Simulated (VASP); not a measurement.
InAg:

```xyz
2
Lattice="3.4648 0.0000 0.0000 0.0000 3.4648 0.0000 0.0000 0.0000 3.4648" Properties=species:S:1:pos:R:3 pbc="T T T"
In    1.7324    1.7324    1.7324
Ag    0.0000    0.0000    0.0000
```

The cell comes from a database or a generator and needn't be the stable form of this composition.

- Program: VASP 6.6.1
- Task: relaxation of cell and atoms
- Functional: PBE
- Potentials or basis: VASP PAW PBE potentials, release 64 (In_d, Ag)
- Cutoff: 600 eV
- k mesh: 12 × 12 × 12
- Occupations: gaussian, width 0.1 eV
- Spin: no spin polarisation

At the start: pressure 2.5 GPa; volume 20.80 Å³/atom.

Where does the relaxation end?

Over 12 steps the energy falls by 6.4 meV/atom and the volume is 21.65 Å³/atom (+4.1 %); space group Pm-3m (No. 221, to 0.05 Å).

The path:
| step | energy change (eV) | largest force (eV/Å) | pressure (GPa) | volume (Å³) |
| --- | --- | --- | --- | --- |
| 1 | 0.0000 | 0.0000 | 2.48 | 41.59 |
| 2 | -0.0127 | 0.0000 | -0.28 | 43.57 |
| 3 | -0.0129 | 0.0000 | -0.05 | 43.33 |
| 4 | -0.0129 | 0.0000 | 0.06 | 43.30 |
| 5 | -0.0129 | 0.0000 | 0.04 | 43.30 |
| 6 | -0.0129 | 0.0000 | 0.04 | 43.30 |
| 7 | -0.0129 | 0.0000 | 0.04 | 43.30 |
| 8 | -0.0129 | 0.0000 | 0.04 | 43.30 |
| 9 | -0.0129 | 0.0000 | 0.04 | 43.30 |
| 10 | -0.0129 | 0.0000 | 0.04 | 43.30 |
| 11 | -0.0129 | 0.0000 | 0.05 | 43.31 |
| 12 | -0.0129 | 0.0000 | 0.03 | 43.31 |

Final structure:
```xyz
2
Lattice="3.5118 0.0000 0.0000 0.0000 3.5118 0.0000 0.0000 0.0000 3.5118" Properties=species:S:1:pos:R:3 pbc="T T T"
In    1.7559    1.7559    1.7559
Ag    0.0000    0.0000    0.0000
```

Timing: the PBE cell relaxation behind this (2 atoms in its input) took 80 s of wall time on one MPI rank of Intel Xeon 6975P-C (Granite Rapids). The command was `mpirun -np 1 vasp_std > vasp.out`. The host was shared with other jobs.
